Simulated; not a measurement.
Runs of the program on HgTe (Coloradoite). It takes space group F-43m (No. 216, cubic). The conventional cell has a = 6.429 Å, b = 6.429 Å, c = 6.429 Å, α = 90.00°, β = 90.00°, γ = 90.00°. Around Hg (site symmetry -43m) lie 4 Te at 2.78 Å. Around Te (site symmetry -43m) lie 4 Hg at 2.78 Å.

```tsv
task	level	potentials or basis	spin	cell	k mesh	cutoff (eV)	points for each segment of the path	atoms under strain	gap on the mesh (eV)	pressure (GPa)	relaxed volume (Å³/atom)
relaxation of cell and atoms	revPBE+D3(BJ)	built-in PAW	off	relaxed	7 × 7 × 7	420	-	-	none	0.0	34.60
relaxation of cell and atoms	BLYP+D4	built-in PAW	off	relaxed	7 × 7 × 7	420	-	-	none	0.0	(b)
band structure	PBE	built-in PAW	SOC, no magnetisation	as given	7 × 7 × 7	420	14	-	none	4.1	-
relaxation of cell and atoms	RPBE	built-in PAW	off	relaxed	7 × 7 × 7	420	-	-	-	0.0	38.59
single point	PBE	built-in PAW	off	as given	7 × 7 × 7	350	-	-	none	4.6	-
relaxation of cell and atoms	r2SCAN+rVV10	built-in PAW	off	relaxed	7 × 7 × 7	500	-	-	-	0.0	34.75
band structure	SVWN5	built-in PAW	off	as given	7 × 7 × 7	420	14	-	none	0.1	-
elastic constants	LDA	built-in PAW	off	as given	6 × 6 × 6	420	-	relaxed	none	0.2	-
single point	PBE	built-in PAW	off	as given	13 × 13 × 13	420	-	-	none	(a)	-
```

Alike in all rows: smearing fermi-dirac 0.05 eV.

Q: Estimate the missing entries.

A: (a) 4.5; (b) 36.05.

Caveats: the PAW data sets come from PBE, with cores solved anew for the run's functional, which leaves a small shift of forces and pressure (some runs); the plane-wave basis is chosen anew once the cell has moved, so the energies of steps on either side of that aren't comparable (some runs); pairwise dispersion overbinds metals, which lowers pressure and volume (some runs); the volume moved by over 15 % (some runs); the volume moved by +16 % from the deposited cell, more than functionals usually miss (some runs); the cutoff lies under the one recommended for these potentials (some runs); spin-orbit coupling is left out, which moves the levels of the heavy elements (some runs).

A k mesh can miss the band edges, and rows without SOC leave out spin-orbit coupling on Hg, Te.

A gap of «none» marks a metal or a gap under the smearing width.

Timing: 9 timed runs behind this (inputs of 2 atoms) took 1.3 to 30 s of wall time each (median 9.2 s), on 2 threads of Intel Xeon Platinum 8375C (Ice Lake). Of these: PBE single point (2 runs), 1.3 to 3.7 s each; SVWN5 band structure, 6.4 s; RPBE cell relaxation, 8.7 s; BLYP+D4 cell relaxation, 10 s; LDA elastic-constant run, 18 s; PBE band structure with spin-orbit coupling, 20 s. Launch command: `dft run input.yaml --threads 2 --pin off --max-ram 5120MiB --backend cpu --events-out ev --progress --plain --runs-dir out`. Each time covers all that its run computed. The hosts were shared with other jobs. The program was a development build.
